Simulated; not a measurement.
Theory: DFT PBE, scalar-relativistic, plane waves, PAW.

Cutoff 420 eV; k points 10×10×10 on the computed 2-atom cell (Γ-centred); Gaussian smearing, width 0.02 eV; no spin polarisation.

Structure with the computed forces (eV/Å) in the last three columns:

```xyz
2
Lattice="-0.0530 2.6606 2.6606 2.6606 -0.0530 2.6606 2.6606 2.6606 -0.0530" Properties=species:S:1:pos:R:3:forces:R:3 pbc="T T T" pressure_GPa=-5.50
Y     0.0172    0.0172    0.0172   -0.1390   -0.1390   -0.1390
N     3.9339    3.9339    3.9339    0.1390    0.1390    0.1390
```

Stress tensor (GPa, compression positive):

```
-5.50  0.59  0.59
 0.59 -5.50  0.59
 0.59  0.59 -5.50
```

This zinc-blende form isn't the usual stable structure of the compound.

Cost: the PBE single point behind this (2 atoms in its input) needed 8.2 s (wall time) on one thread (processor not recorded). The program was a development build.
